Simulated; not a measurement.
The system is GdPd3.

```
CELL_PARAMETERS angstrom
4.08000 0.00000 0.00000
0.00000 4.08000 0.00000
0.00000 0.00000 4.08000
ATOMIC_POSITIONS crystal
Gd 0.00000 0.00000 0.00000
Pd 0.50000 0.50000 0.00000
Pd 0.50000 0.00000 0.50000
Pd 0.00000 0.50000 0.50000
```

Base run:

| Item | Value |
| --- | --- |
| Program | unnamed code |
| Functional | PBEsol |
| Potentials or basis | built-in PAW |
| Cutoff | 420 eV (not typed: the program's choice for these potentials) |
| k mesh | 6 × 6 × 6 |
| Occupations | fermi-dirac, width 0.05 eV |
| Spin | collinear spin, ferromagnetic start |
| Starting moments | [7.0, 0.0, 0.0, 0.0] μB |
| Fixed moment | 7 μB |

Its results: pressure -0.7 GPa; site moments Gd +6.92; Pd -0.01 μB.

Task: After a change of settings the same cell gave: pressure 22.9 GPa; site moments Gd +7.76; Pd +1.48 μB. Which change was it?
A. fixed moment from 7 μB to 14 μB; moments at the start from [7.0, 0.0, 0.0, 0.0] to [14.0, 0.0, 0.0, 0.0]
B. fixed moment from 7 μB to 8.8 μB; moments at the start from [7.0, 0.0, 0.0, 0.0] to [8.8, 0.0, 0.0, 0.0]
C. fixed moment from 7 μB to 1.8 μB; moments at the start from [7.0, 0.0, 0.0, 0.0] to [1.8, 0.0, 0.0, 0.0]
D. fixed moment from 7 μB to 3.5 μB; moments at the start from [7.0, 0.0, 0.0, 0.0] to [3.5, 0.0, 0.0, 0.0]

Result: A.

Caveats: the total moment is fixed, so each spin has its own Fermi level; the PAW data sets come from PBE, with cores solved anew for the run's functional, which leaves a small shift of forces and pressure; the thresholds are loose for stress.

Cost: 7 timed runs behind this (PBEsol single point; inputs of 4 atoms) took 4.2 to 24 s of wall time each (median 7.3 s), on 2 threads of Intel Xeon Platinum 8488C (Sapphire Rapids). Launch command: `dft run input.yaml --threads 2 --pin off --max-ram 5632MiB --backend cpu --events-out ev --progress --plain --runs-dir out`. The hosts were shared, and the program was a development build.
